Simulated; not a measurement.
## ZnS (Wurtzite-2H): the effect of functional

The system is ZnS (Wurtzite-2H).

```
CELL_PARAMETERS angstrom
3.75949 0.00000 0.00000
-1.87975 3.25582 0.00000
0.00000 0.00000 6.14975
ATOMIC_POSITIONS crystal
Zn 0.66667 0.33333 0.50000
Zn 0.33333 0.66667 0.00000
S 0.66667 0.33333 0.88500
S 0.33333 0.66667 0.38500
```

The cell isn't the ideal one: volume scaled by 0.96.

Alike in all runs:

| Quantity | Value |
| --- | --- |
| Program | unnamed code |
| Task | single point |
| Potentials or basis | all-electron LAPW, scalar-relativistic |
| Basis error allowed | 0.002 eV/atom |
| k mesh | 8 × 8 × 5 |
| Occupations | fermi-dirac, width 0.05 eV |
| Spin | no spin polarisation |

Task: One run gave: gap on the mesh 3.03 eV; pressure 3.7 GPa; largest force 0.37 eV/Å. Which functional did it use?
A. PBEsol
B. r2SCAN
C. LDA

Result: B.

```tsv
functional	cutoff	gap on the mesh (eV)	pressure (GPa)	largest force (eV/Å)
LDA	274 eV (chosen from the basis error)	2.19	-0.8	0.35
PBEsol	274 eV (chosen from the basis error)	2.30	2.0	0.36
r2SCAN	273 eV (chosen from the basis error)	3.03	3.7	0.37
```

Wall times with 4 atoms in the input: LDA single point, 21 s; PBEsol single point, 23 s; r2SCAN single point, 26 s. They ran on 2 threads of Intel Xeon Platinum 8375C (Ice Lake). The times give a sense of scale, and aren't a controlled comparison. The hosts were shared with other jobs. The program was a development build.
